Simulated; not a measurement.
# ZrB (Fm-3m): a series of runs

Aim: see how the results for ZrB move with the level of theory and the settings. Levels: revPBE, BLYP, r2SCAN, HSE06 form with a typed share of exact exchange. Tasks: relaxation of cell and atoms, single point.

Program: an electronic-structure code. These are calculated values, not measurements. Logs are shortened: lines on timing, memory, paths and dates and some standing lists are left out, and cuts for length are marked.

### 1 Starting point

It takes space group Fm-3m (No. 225, cubic). The conventional cell has a = 4.650 Å, b = 4.650 Å, c = 4.650 Å, α = 90.00°, β = 90.00°, γ = 90.00°. Around Zr (site symmetry m-3m) lie 6 B at 2.33 Å. Around B (site symmetry m-3m) lie 6 Zr at 2.33 Å.

### 2 Relaxation of cell and atoms, revPBE

input.yaml reads:

```yaml
crystal:
  lattice:
    - [0.0, 2.325, 2.325]
    - [2.325, 0.0, 2.325]
    - [2.325, 2.325, 0.0]
  atoms:
    - { symbol: Zr, position: [0.0, 0.0, 0.0] }
    - { symbol: B, position: [0.5, 0.5, 0.5] }
hamiltonian:
  xc: revpbe
  pseudopotentials: { kind: paw }
kpoints:
  mp_grid: { grid: [10, 10, 10] }
scf:
  occupations: { method: fermi_dirac, width: 0.05 }
output:
  forces: true
  stress: true
  eigenvalues: true
relax:
  f_tol: 0.01
  max_steps: 40
  cell: { stress_tol: 0.05 }
```

Potentials or basis: built-in PAW.

On the command line:

```
$ dft run input.yaml --threads 2 --pin off --max-ram 5632MiB --backend cpu --events-out ev --progress --plain --runs-dir out
```

Output:

```text
Warning: RAYON_NUM_THREADS=2 ignored (pool sized by the plan → 2); use --threads N
Engine: dft, x86_64-unknown-linux-gnu
Pseudopotentials: kind: paw
Pseudopotential: Zr, paw, valence charge 12, recommended cutoff 420 eV (normal), Zr.paw
Pseudopotential: B, paw, valence charge 3, recommended cutoff 420 eV (normal), B.paw
Functional definition: revPBE
  parameter kappa = 1.245
  parameter beta = 0.06672455060314922
  exchange = pbe_x(kappa = kappa, mu = beta*pi^2/3)
  correlation = pbe_c(beta = beta)
Crystal: 2 atoms, lattice volume = 25.136 Å³
Basis set: ecut = 420 eV, 531 PW (Γ), exchange–correlation on 48×48×48 points (8 copies of the dense FFT grid, shifted against one another)
Bands: 12, of which v1, the nominal top of the filled ones, is band 8 counted from 1 (7 counted from 0)
Symmetry: 48 space group operations
Space group: Fm-3m (ITA 225), of the structure as read, at distance tolerance 2.9e-5 Å
k-points: 47 of 1000
Non-local potential: Zr, projectors of the file, l = 0: 3, l = 1: 2, l = 2: 2, l = 3: 2
Non-local potential: B, projectors of the file, l = 0: 2, l = 1: 2, l = 2: 1
PAW form: soft (Blöchl's): semilocal exchange-correlation on the pseudo side does not see the compensation charge
PAW frozen core: Zr, regenerated for the run's functional, and the local potential with it (the file was generated under x = pbe(κ = 0.804, μ = 0.2195149727645171), c = pbe(β = 0.06672455060314922))
PAW frozen core: B, regenerated for the run's functional, and the local potential with it (the file was generated under x = pbe(κ = 0.804, μ = 0.2195149727645171), c = pbe(β = 0.06672455060314922))
PAW one-centre angular grid: Zr, 590 points (default); XC on 64 Gauss nodes
PAW one-centre angular grid: B, 110 points (default); XC on 64 Gauss nodes
Initial density: superposition of atomic densities (neutral atoms: chi_scale 0, normalization atom), corrected by the library's trained network
Initial wavefunctions: pseudopotential atomic-orbital guess
Functional: x = revpbe(κ = 1.245, μ = 0.2195149727645171), c = pbe(β = 0.06672455060314922)
SCF iter   1: F=—  HF=-4345.733352 eV  |F-HF|=—  |Δ(HF+E_count)|=         —  Δρ=3.97e-3  dr2=4.08e-3  ethr=1.77e-3  ⟨swp⟩=5.1  Hψ=2835  notcnv=0
preconditioner: auto → none  [metal: Δε(μ)=0.076 eV  Ē_g=18.363 eV  σ=0.050 eV  W_gap=0.36  n_scr=8 (ndim 8)  ℏωp=26.7 eV  f_vac=0.000  D(μ)=1.03/eV (n_scr^D=14)  sad-step TF]
SCF iter   2: F=—  HF=-4345.732573 eV  |F-HF|=—  |Δ(HF+E_count)|=   7.79e-4  Δρ=2.34e-3  dr2=1.36e-3  ethr=2.72e-5  ⟨swp⟩=1.4  Hψ=973  notcnv=0
SCF iter   3: F=—  HF=-4345.732368 eV  |F-HF|=—  |Δ(HF+E_count)|=   2.05e-4  Δρ=5.67e-4  dr2=1.18e-4  ethr=9.07e-6  ⟨swp⟩=2.2  Hψ=870  notcnv=0
SCF iter   4: F=—  HF=-4345.732338 eV  |F-HF|=—  |Δ(HF+E_count)|=   2.95e-5  Δρ=1.44e-4  dr2=5.20e-6  ethr=7.89e-7  ⟨swp⟩=2.0  Hψ=708  notcnv=0
SCF iter   5: F=—  HF=-4345.732338 eV  |F-HF|=—  |Δ(HF+E_count)|=   1.15e-7  Δρ=2.87e-5  dr2=5.52e-8  ethr=3.47e-8  ⟨swp⟩=2.4  Hψ=822  notcnv=0
SCF iter   6: F=-4345.732338 eV  HF=-4345.732338 eV  |F-HF|=1.36e-9  |Δ(HF+E_count)|=   2.37e-9  Δρ=4.16e-6  dr2=2.63e-9  ethr=3.68e-10  ⟨swp⟩=4.6  Hψ=1792  notcnv=0
SCF 1 converged in 6 iterations: F = -4345.732338 eV  dr2 = 2.63e-9
relax step   1: F+E_penalty+E_count = -4345.73233838 eV  Δ(F+E_penalty+E_count) = +0.000e0 eV  max|allowed force component| = 2.531e-30 eV/Å  Δτ_max = 0.0000 Å  P = +36.996 GPa  Ω = 25.136 Å³  (6 SCF iters, dr2 threshold 1.00e-7 eV, accepted)
Crystal: 2 atoms, lattice volume = 28.994 Å³
Basis set: ecut = 420 eV, 537 PW (Γ), exchange–correlation on 48×48×48 points (8 copies of the dense FFT grid, shifted against one another)
Initial density: handed on by an earlier stage of this run
Initial wavefunctions: those handed on with the density
iter 1 solved again at ethr=4.10e-4 eV; its pass at ethr=3.10e-3 eV (dr2=6.15e-2 eV) is discarded
SCF iter   1: F=—  HF=-4346.206925 eV  |F-HF|=—  |Δ(HF+E_count)|=         —  Δρ=1.18e-2  dr2=6.29e-2  ethr=4.10e-4  ⟨swp⟩=1.0  Hψ=3981  notcnv=0
preconditioner: auto → none  [metal: Δε(μ)=0.124 eV  Ē_g=7.164 eV  σ=0.050 eV  W_gap=0.44  n_scr=8 (ndim 8)  ℏωp=18.2 eV  f_vac=0.000  D(μ)=1.37/eV (n_scr^D=14)]
SCF iter   2: F=—  HF=-4346.191368 eV  |F-HF|=—  |Δ(HF+E_count)|=   1.56e-2  Δρ=3.96e-3  dr2=6.65e-3  ethr=4.10e-4  ⟨swp⟩=2.0  Hψ=876  notcnv=0
SCF iter   3: F=—  HF=-4346.189732 eV  |F-HF|=—  |Δ(HF+E_count)|=   1.64e-3  Δρ=4.61e-4  dr2=3.01e-5  ethr=4.44e-5  ⟨swp⟩=2.0  Hψ=865  notcnv=0
SCF iter   4: F=—  HF=-4346.189755 eV  |F-HF|=—  |Δ(HF+E_count)|=   2.22e-5  Δρ=3.11e-5  dr2=2.35e-7  ethr=2.01e-7  ⟨swp⟩=2.4  Hψ=859  notcnv=0
iter 5 did not close the SCF: its close was put off for the readings that it lacked (scf_convergence_deferred on its scf_iter line)
[... 55 lines left out ...]
SCF iter   5: F=-4346.205591 eV  HF=-4346.205591 eV  |F-HF|=9.09e-13  |Δ(HF+E_count)|=  3.64e-12  Δρ=5.44e-8  dr2=4.32e-13  ethr=1.00e-12  ⟨swp⟩=1.0  Hψ=564  notcnv=0
iter 6 did not close the SCF: its close was put off for the readings that it lacked (scf_convergence_deferred on its scf_iter line)
SCF iter   6: F=-4346.205591 eV  HF=-4346.205591 eV  |F-HF|=1.82e-12  |Δ(HF+E_count)|=  9.09e-13  Δρ=8.70e-9  dr2=1.48e-14  ethr=1.00e-12  ⟨swp⟩=1.0  Hψ=564  notcnv=0
SCF iter   7: F=-4346.205591 eV  HF=-4346.205591 eV  |F-HF|=0.00e0  |Δ(HF+E_count)|=  9.09e-13  Δρ=6.79e-10  dr2=1.72e-16  ethr=1.00e-12  ⟨swp⟩=1.0  Hψ=1316  notcnv=0
SCF 6 converged in 7 iterations: F = -4346.205591 eV  dr2 = 1.72e-16
relax step   6: F+E_penalty+E_count = -4346.20559118 eV  Δ(F+E_penalty+E_count) = -3.348e-6 eV  max|allowed force component| = 4.996e-30 eV/Å  Δτ_max = 0.0000 Å  P = +0.003 GPa  Ω = 29.851 Å³  energy of the carried Pulay correction = -1.726e-5 eV  (7 SCF iters, dr2 threshold 8.56e-8 eV, accepted)
iter 1 solved again at ethr=4.46e-8 eV; its pass at ethr=3.10e-3 eV (dr2=6.69e-6 eV) is discarded
SCF iter   1: F=—  HF=-4346.205591 eV  |F-HF|=—  |Δ(HF+E_count)|=         —  Δρ=4.75e-7  dr2=2.85e-11  ethr=4.46e-8  ⟨swp⟩=3.3  Hψ=4499  notcnv=0
eigensolver tolerance schedule: the retry pair's looser diagonalisation over-reported the residual by 234919.74 of it (diagonalisation noise at an unbounded share of the residual, at the tolerance the schedule requests for it); recorded, not acted on — ethr = c·dr2/N_el stays at c = 1.0e-1
preconditioner: auto → none  [metal: Δε(μ)=0.041 eV  Ē_g=7.041 eV  σ=0.050 eV  W_gap=0.20  n_scr=8 (ndim 8)  ℏωp=18.0 eV  f_vac=0.000  D(μ)=1.61/eV (n_scr^D=14)]
SCF iter   2: F=—  HF=-4346.205591 eV  |F-HF|=—  |Δ(HF+E_count)|=   9.01e-8  Δρ=3.01e-7  dr2=1.49e-11  ethr=1.00e-12  ⟨swp⟩=2.9  Hψ=1136  notcnv=0
iter 3 did not close the SCF: its close was put off for the readings that it lacked (scf_convergence_deferred on its scf_iter line)
SCF iter   3: F=-4346.205591 eV  HF=-4346.205591 eV  |F-HF|=4.55e-12  |Δ(HF+E_count)|=  2.73e-12  Δρ=1.80e-7  dr2=4.74e-12  ethr=1.00e-12  ⟨swp⟩=1.0  Hψ=564  notcnv=0
iter 4 did not close the SCF: its close was put off for the readings that it lacked (scf_convergence_deferred on its scf_iter line)
SCF iter   4: F=-4346.205591 eV  HF=-4346.205591 eV  |F-HF|=9.09e-13  |Δ(HF+E_count)|=  1.82e-12  Δρ=1.03e-7  dr2=1.37e-12  ethr=1.00e-12  ⟨swp⟩=1.0  Hψ=564  notcnv=0
iter 5 did not close the SCF: its close was put off for the readings that it lacked (scf_convergence_deferred on its scf_iter line)
SCF iter   5: F=-4346.205591 eV  HF=-4346.205591 eV  |F-HF|=0.00e0  |Δ(HF+E_count)|=  9.09e-13  Δρ=7.93e-8  dr2=7.94e-13  ethr=1.00e-12  ⟨swp⟩=1.0  Hψ=564  notcnv=0
iter 6 did not close the SCF: its close was put off for the readings that it lacked (scf_convergence_deferred on its scf_iter line)
SCF iter   6: F=-4346.205591 eV  HF=-4346.205591 eV  |F-HF|=9.09e-13  |Δ(HF+E_count)|=    0.00e0  Δρ=5.35e-8  dr2=3.61e-13  ethr=1.00e-12  ⟨swp⟩=1.0  Hψ=564  notcnv=0
SCF iter   7: F=-4346.205591 eV  HF=-4346.205591 eV  |F-HF|=1.82e-12  |Δ(HF+E_count)|=    0.00e0  Δρ=2.77e-8  dr2=9.72e-14  ethr=1.00e-12  ⟨swp⟩=2.9  Hψ=1792  notcnv=0
SCF 7 converged in 7 iterations: F = -4346.205591 eV  dr2 = 9.72e-14
relax step   7: F+E_penalty+E_count = -4346.20559118 eV  Δ(F+E_penalty+E_count) = +1.819e-12 eV  max|allowed force component| = 5.785e-30 eV/Å  Δτ_max = 0.0000 Å  P = +0.003 GPa  Ω = 29.851 Å³  stress off target by 3.36e-3 GPa  SCF on the basis re-selected at this cell (its energy is not comparable with the rows above)  (7 SCF iters)
basis re-selected at this cell: Δ(F+E_penalty+E_count) = +1.819e-12 eV, ΔP = +0.000 GPa vs the last step (what re-selecting the basis moved, of the pressure what is left beyond the Pulay correction that the steps carried, after the strain that the cell walked since its last selection, with what the two solves' SCF thresholds leave and, on support functions, any second-order correction that the steps lacked; it is no measure of the basis error at this ecutwfc). This SCF's stress stands 3.36e-3 GPa from its target on what of the cell is left free (relax.cell.stress_tol is 5.00e-2 GPa) and its largest allowed force component is 5.78e-30 eV/Å (relax.f_tol is 1.00e-2 eV/Å): within both
SCF converged after 7 iterations
Free energy (F): -4346.205591 eV
Harris-Foulkes:  -4346.205591 eV  (|F-HF|=1.82e-12)
Internal energy: -4346.192872 eV  (E = F + TS)
E sigma→0 (E₀):  -4346.199232 eV
Entropy (-TS):   -0.012719 eV (-6.360 meV/atom)
Fermi energy:    12.056299 eV
--- Per-component energies (eV) ---
  E_band       = -84.899998
  E_kinetic    = 377.946571
  E_local      = -643.131604  (includes V_loc(G=0)·N_el)
  E_nonlocal   = 90.706148
  E_hartree    = 199.975221
  E_xc         = -193.623424
  E_vxc        = -228.559179  (∫ρ·V_xc dr)
  E_paw        = -3037.632260  (= ΣΔE_a)
  E_vpaw       = -81.812407  (= ΣTr[D̂ρ^β])
  E_aug_tail   = 0.000023  (compensation charges beyond the density's cutoff)
  E_ewald      = -1140.368762
  E_core_change = -0.064787  (= ΣΔE_core)
  E_smearing   = -0.012719  (= −TS)
  E_closure    = -0.000000  (closes the sum)
  Σ components = -4346.205591   (vs F -4346.205591, Δ=0.00e0)
--- Forces (eV/Å), atoms counted from 1 ---
  atom   1  Zr     0.00000000     0.00000000     0.00000000
  atom   2  B     -0.00000000     0.00000000     0.00000000
  max |Σ_I F_I| component: 7.36e-30 eV/Å
--- Stress (GPa, compression-positive) ---
        0.003364      -0.000000      -0.000000
       -0.000000       0.003364      -0.000000
       -0.000000      -0.000000       0.003364
  P = ⅓ Tr σ = 0.0034 GPa (0.034 kbar)
--- Band table (eV; the first three rows and the last of 47) ---
  k-point 0: bands = ["-35.4894", "-13.3217", "-13.3217", "-13.3217", "4.0262", "13.8020", "13.8020", "13.8020", "15.1522", "15.1522", "15.4726", "15.4726"]
  k-point 1: bands = ["-35.4842", "-13.3730", "-13.3269", "-13.3269", "4.2440", "13.1282", "13.5224", "13.5224", "14.3342", "14.3342", "15.7440", "17.0050"]
  k-point 2: bands = ["-35.4707", "-13.5049", "-13.3406", "-13.3406", "4.8596", "11.8696", "12.4752", "12.4752", "14.7565", "14.7565", "16.0960", "18.8775"]
  k-point 46: bands = ["-35.4167", "-13.6879", "-13.6009", "-13.5069", "6.6011", "10.9997", "11.0183", "11.3980", "15.8235", "17.0029", "17.7128", "18.6299"]
--- Relaxed structure (5 steps of the walk, 5 accepted, 2 SCFs on fresh bases) ---
  F+E_penalty+E_count = -4346.20559118 eV   max|allowed force component| = 5.785e-30 eV/Å   (the final SCF, on the basis selected at the relaxed cell)
  cell:  # Å, volume = 29.8511 Å³
    - [1.5652018265041448e-33, 2.4621260783304115, 2.4621260783304115]
    - [2.4621260783304115, 5.2549301074332706e-34, 2.4621260783304115]
    - [2.4621260783304115, 2.4621260783304115, -7.563442861329389e-34]
  atoms:
    - { symbol: Zr, position: [2.588615516652253e-36, -7.765846549951476e-36, -2.502328332761478e-35] }
    - { symbol: B, position: [0.5000000000000001, 0.5000000000000001, 0.5000000000000001] }
```

Run time: 5.8 s. Hardware: 2 threads of Intel Xeon Platinum 8259CL at 2.50GHz (Skylake/Cascade Lake), shared host; peak memory 0.38 GiB.

Results:

```
Free energy                            : -4346.2056 eV
Relaxed volume                         : 14.93 Å³/atom
Relaxed cell                           : a = 3.482 Å, b = 3.482 Å, c = 3.482 Å, α = 60.00°, β = 60.00°, γ = 60.00°
Space group after relaxing (to 0.05 Å) : Fm-3m (No. 225)
Energy gained by relaxing              : 236.6 meV/atom
Ionic steps                            : 7
Pressure after relaxing                : 0.0 GPa
Band gap on the k mesh                 : none (metal or under the smearing width)
```

Step by step:
```csv
step,energy change (eV),largest force (eV/Å),volume (Å³)
1,0.0000,0.0000,25.14
2,-0.4574,0.0000,28.99
3,-0.4683,0.0000,29.65
4,-0.4687,0.0000,29.82
5,-0.4733,0.0000,29.82
6,-0.4733,0.0000,29.85
7,-0.4733,0.0000,29.85
```

Final structure:
```
Zr B
1.0
     0.00000    2.46213    2.46213
     2.46213    0.00000    2.46213
     2.46213    2.46213    0.00000
Zr B
1 1
Direct
  0.00000 0.00000 0.00000
  0.50000 0.50000 0.50000
```

Levels at points of the mesh, in eV from the Fermi level:
| k point | band 5 | band 6 | band 7 | band 8 | band 9 | band 10 | band 11 | band 12 |
| --- | --- | --- | --- | --- | --- | --- | --- | --- |
| (0.00, 0.00, 0.00) | -8.03 | 1.75 | 1.75 | 1.75 | 3.10 | 3.10 | 3.42 | 3.42 |
| (0.00, 0.00, -0.50) | -4.25 | -3.76 | -1.13 | -1.13 | 4.76 | 4.76 | 6.01 | 7.42 |
| (0.00, -0.50, -0.50) | -6.10 | -0.82 | -0.74 | 2.02 | 2.02 | 4.48 | 5.65 | 5.65 |

Caveat: the volume moved by over 15 %; the plane-wave basis is chosen anew once the cell has moved, so the energies of steps on either side of that aren't comparable; the PAW data sets come from PBE, with cores solved anew for the run's functional, which leaves a small shift of forces and pressure. Zero-point motion and thermal expansion aren't in these numbers.

### 3 Relaxation of cell and atoms, BLYP

input.yaml, as its differences from that of step 2:

```diff
@@ -9,3 +9,3 @@
 hamiltonian:
-  xc: revpbe
+  xc: blyp
   pseudopotentials: { kind: paw }
```

Potentials or basis: built-in PAW.

On the command line:

```
$ dft run input.yaml --threads 2 --pin off --max-ram 5632MiB --backend cpu --events-out ev --progress --plain --runs-dir out
```

It took 6.4 s on 2 threads of Intel Xeon Platinum 8259CL at 2.50GHz (Skylake/Cascade Lake), shared host; peak memory 0.38 GiB.

It converged, with:

```
Free energy                            : -4353.6099 eV
Relaxed volume                         : 15.27 Å³/atom
Relaxed cell                           : a = 3.508 Å, b = 3.508 Å, c = 3.508 Å, α = 60.00°, β = 60.00°, γ = 60.00°
Space group after relaxing (to 0.05 Å) : Fm-3m (No. 225)
Energy gained by relaxing              : 300.4 meV/atom
Ionic steps                            : 8
Pressure after relaxing                : 0.0 GPa
Band gap on the k mesh                 : none (metal or under the smearing width)
```

The path:
```csv
step,energy change (eV),largest force (eV/Å),volume (Å³)
1,0.0000,0.0000,25.14
2,-0.5576,0.0000,28.99
3,-0.5918,0.0000,30.13
4,-0.5935,0.0000,30.46
5,-0.5935,0.0000,30.48
6,-0.6009,0.0000,30.48
7,-0.6009,0.0000,30.53
8,-0.6009,0.0000,30.53
```

Final structure:
```
Zr B
1.0
     0.00000    2.48077    2.48077
     2.48077    0.00000    2.48077
     2.48077    2.48077    0.00000
Zr B
1 1
Direct
  0.00000 0.00000 0.00000
  0.50000 0.50000 0.50000
```

Levels at points of the mesh, in eV from the Fermi level:
```
             k point  band 5  band 6  band 7  band 8  band 9  band 10  band 11  band 12
  (0.00, 0.00, 0.00)   -7.86    1.70    1.70    1.70    2.96     2.96     3.26     3.26
 (0.00, 0.00, -0.50)   -4.26   -3.59   -1.14   -1.14    4.50     4.50     5.70     7.61
(0.00, -0.50, -0.50)   -6.03   -0.73   -0.60    1.94    1.94     4.25     5.33     5.33
```

Caveat: the volume moved by over 15 %; the plane-wave basis is chosen anew once the cell has moved, so the energies of steps on either side of that aren't comparable; the PAW data sets come from PBE, with cores solved anew for the run's functional, which leaves a small shift of forces and pressure. BLYP gives volumes clearly too large for solids.

### 4 Relaxation of cell and atoms, r2SCAN

input.yaml, as its differences from that of step 3:

```diff
@@ -9,3 +9,3 @@
 hamiltonian:
-  xc: blyp
+  xc: r2scan
   pseudopotentials: { kind: paw }
@@ -19,2 +19,6 @@
   eigenvalues: true
+  write_density: true
+  write_potential: true
+  elf: true
+  volumetric_format: npy
 relax:
```

On the command line:

```
$ dft run input.yaml --threads 2 --pin off --max-ram 5632MiB --backend cpu --events-out ev --progress --plain --runs-dir out
```

Wall time 11 s (2 threads of Intel Xeon Platinum 8259CL at 2.50GHz (Skylake/Cascade Lake), shared host); peak memory 0.48 GiB.

It converged, with:

- Free energy: -4352.4654 eV
- Relaxed volume: 14.82 Å³/atom
- Relaxed cell: a = 3.473 Å, b = 3.473 Å, c = 3.473 Å, α = 60.00°, β = 60.00°, γ = 60.00°
- Space group after relaxing (to 0.05 Å): Fm-3m (No. 225)
- Energy gained by relaxing: 224.0 meV/atom
- Ionic steps: 7
- Pressure after relaxing: 0.0 GPa
- Band gap on the k mesh: none (metal or under the smearing width)

The path:
| step | energy change (eV) | largest force (eV/Å) | volume (Å³) |
| --- | --- | --- | --- |
| 1 | 0.0000 | 0.0000 | 25.14 |
| 2 | -0.4384 | 0.0000 | 28.99 |
| 3 | -0.4449 | 0.0000 | 29.49 |
| 4 | -0.4452 | 0.0000 | 29.62 |
| 5 | -0.4480 | 0.0000 | 29.62 |
| 6 | -0.4480 | 0.0000 | 29.63 |
| 7 | -0.4480 | 0.0000 | 29.63 |

Final structure:
```
Zr B
1.0
     0.00000    2.45613    2.45613
     2.45613    0.00000    2.45613
     2.45613    2.45613    0.00000
Zr B
1 1
Direct
  0.00000 0.00000 0.00000
  0.50000 0.50000 0.50000
```

Levels at points of the mesh, in eV from the Fermi level:
```
             k point  band 6  band 7  band 8  band 9  band 10  band 11
  (0.00, 0.00, 0.00)    1.98    1.98    1.98    3.26     3.26     3.58
 (0.00, 0.00, -0.50)   -3.97   -1.23   -1.23    5.14     5.14     6.49
(0.00, -0.50, -0.50)   -0.96   -0.70    2.10    2.10     4.69     6.08
```

Caveat: the volume moved by over 15 %; the plane-wave basis is chosen anew once the cell has moved, so the energies of steps on either side of that aren't comparable; the PAW data sets come from PBE, with cores solved anew for the run's functional, which leaves a small shift of forces and pressure.

(Continued in part 2 of 2.)
